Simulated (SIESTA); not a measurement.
**GaSb: equation of state with LDA**

GaSb:

```
CELL_PARAMETERS angstrom
-2.75343 2.75343 1.59071
2.75343 -2.75343 1.59071
2.75343 2.75343 -1.59071
ATOMIC_POSITIONS crystal
Sb 0.00000 0.00000 0.00000
Ga 0.75000 0.25000 0.50000
```

Measurements of this composition are mostly on another form, of space group No. 216.

| Property | Result |
| --- | --- |
| Program | SIESTA 5.4.2 |
| Task | equation of state |
| Functional | LDA |
| Potentials or basis | PseudoDojo 0.4 standard (LDA files) |
| Basis | DZP (energy shift 0.003 Ry; two zetas on semicore shells) |
| Grid cutoff | 800 Ry |
| Energy shift | 0.003 Ry |
| k mesh | 10 × 10 × 10 |
| Occupations | fermi-dirac, width 0.05 eV |
| Spin | no spin polarisation |

| Item | Value |
| --- | --- |
| Equilibrium volume | 22.45 Å³/atom (rough: see the caveat) |
| Bulk modulus at fixed shape and positions | 67 GPa (rough) |

Energy against volume, from the lowest point:
```csv
volume (Å³/atom),energy (meV/atom)
22.672,0.00
23.155,3.93
23.637,11.40
24.120,21.98
24.602,35.25
25.084,50.85
25.567,68.48
```

All runs of the series together: 22 min on 1 thread of Arm Neoverse V1, with other jobs on the host.

Caveat: the minimum lies near or beyond the end of the volumes run; the cell was scaled at fixed shape and fractional positions, which overstates the stiffness of a crystal with free parameters, most of all of layers and chains; the basis of atomic orbitals isn't converged, which shifts pressures, moduli and gaps. The run has no spin-orbit coupling, so splittings on Sb are missing.
